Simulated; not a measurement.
SiF4 on a (100) slab of Mg (P6_3/mmc (No. 194)), 6 planes, outer planes Mg (top) and Mg (bottom), 1 a cell of 31.8 Å², relaxed and still whole (its atoms last):

```
Mg Si F
1.0
     6.29750    0.00000    0.00000
     0.00000    5.05459    0.00000
     0.00000    0.00000   26.66056
Mg Si F
12 1 4
Cartesian
  3.1488 3.7909 8.0000
  0.0000 3.7909 8.0000
  4.7231 1.2636 8.9090
  1.5744 1.2636 8.9090
  4.7231 3.7909 10.7269
  1.5744 3.7909 10.7269
  -0.0004 1.2600 11.5536
  3.1489 1.2666 11.5538
  -0.0003 3.7850 13.4806
  3.1486 3.7893 13.4819
  1.5762 1.2570 14.2283
  4.7206 1.2568 14.2290
  -0.0252 2.4240 17.7854
  -0.0444 2.0648 19.3224
  1.2864 1.8155 17.1411
  -0.0281 3.9952 17.6308
  -1.3182 1.8078 17.1104
```

Theory: DFT PBE+D3(BJ), scalar-relativistic, plane waves, PAW. Cutoff 420 eV; k points 3×4×1 on the computed 17-atom cell (Γ-centred); Gaussian smearing, width 0.10 eV; no spin polarisation. A dipole correction removes the field between periodic images along c.

It binds with 0.26 eV a molecule against the clean slab and the free molecule (no zero-point or thermal terms); its shortest contact is F–Mg 2.94 Å. Take first-order desorption with no barrier to adsorption, no reaction on the face and an assumed prefactor of 10^13 s⁻¹.

**Question.** How long does a molecule stay at 473 K?

**Answer.** τ = ν⁻¹·exp(E/k_BT) with k_BT = 0.0408 eV: E/k_BT = 6.4, so τ ≈ 6×10^-11 s. At about one hit a site a second (10⁻⁶ mbar) the coverage is near τ × 1 s⁻¹, so a layer needs more than atmospheric pressure.

**Question.** Where does its peak lie in a desorption experiment heated at 2 K/s?

**Answer.** The peak obeys E/(k_B·T_p²) = (ν/β)·exp(−E/k_BT_p). Solving gives T_p ≈ 99 K (E/k_BT_p = 30.4). An error of 0.1 eV in E moves it by about 38 K, and larger molecules have larger prefactors, which lowers it.

**Question.** Is this physisorption or chemisorption?

**Answer.** The tightest contact, F–Mg 2.95 Å, is 1.49 times the sum of covalent radii, and deformation and lateral interaction add up to -0.05 eV; about 0.02 e cross the plane between them. This is physisorption.

Spin polarisation was left out, and a magnetic state may lie lower.

Wall time of the runs, where recorded: PBE+D3(BJ) single point (3 runs, 5 to 17 atoms), 1.3 to 4.8 s each on 4 threads; PBE+D3(BJ) cell relaxation (2 atoms), 6.9 s on 4 threads; PBE+D3(BJ) relaxation (5 runs, 5 to 17 atoms), 25 s to 2.1 min each on 1 to 4 threads. They ran on AMD EPYC 9R45 (Zen 5) or Arm Neoverse V1 (where recorded). Launch command of the longest: `dft run input.yaml --threads 4 --pin off --max-ram 12288MiB --backend cpu --events-out ev --progress --plain --runs-dir out`. The times give a sense of scale, and aren't a controlled comparison. Some hosts were shared, and the program was a development build.
